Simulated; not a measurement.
## CsHgCl3 under strain

The calculation used DFT PBEsol, scalar-relativistic, plane waves, PAW. Settings: 420 eV cutoff, 8×8×8 k-mesh, Gaussian smearing of 0.10 eV, no spin polarisation.

Starting point, cell and atoms relaxed:

```
Cs Hg Cl
1.0
     5.26939    0.00000    0.00000
     0.00000    5.26939    0.00000
     0.00000    0.00000    5.26939
Cs Hg Cl
1 1 3
Direct
  0.00000 0.00000 0.00000
  0.50000 0.50000 0.50000
  0.00000 0.50000 0.50000
  0.50000 0.00000 0.50000
  0.50000 0.50000 0.00000
```

Deformation: uniaxial strain along c, with the lengths of a and b and the atoms relaxed and the angles held, all within the symmetry that the strain leaves. Energies are extrapolated to zero smearing.

Spin–orbit coupling is left out, which can shift energies with elements as heavy as these.

| strain (%) | ΔE (meV/atom) | a (Å) | b (Å) | c (Å) |
| --- | --- | --- | --- | --- |
| -4.5 | 9.0 | 5.346 | 5.346 | 5.032 |
| -3.0 | 3.7 | 5.319 | 5.319 | 5.111 |
| -1.5 | 0.8 | 5.293 | 5.293 | 5.190 |
| +0.0 | 0.0 | 5.269 | 5.269 | 5.269 |
| +1.5 | 0.8 | 5.245 | 5.245 | 5.348 |
| +3.0 | 2.9 | 5.224 | 5.224 | 5.427 |
| +4.5 | 6.3 | 5.205 | 5.205 | 5.507 |

Task: What stiffness (1/V) d²E/dε² at zero strain does a cubic fit over all points give?

Result: A cubic fit gives (1/V) d²E/dε² = 42 GPa at zero strain (Young's modulus along this axis, angles held).

Task: How does the free axis a answer a small strain?

Result: Between the innermost points its strain is -0.30 times the applied one.

Symmetry holds off the tilts and polar distortions that many cubic perovskites undergo.

Wall times with 5 atoms in the input, where recorded: PBEsol single point, 11 s on one thread of Arm Neoverse V1; PBEsol cell relaxation (6 runs), 46 to 55 s each on one thread of Intel Xeon Platinum 8488C (Sapphire Rapids). Launch command: `dft run input.yaml --threads 1 --pin off --max-ram 2560MiB --backend cpu --events-out ev --progress --plain --runs-dir out`. The times give a sense of scale, and aren't a controlled comparison. The hosts were shared, so the times are rough. The program was a development build.
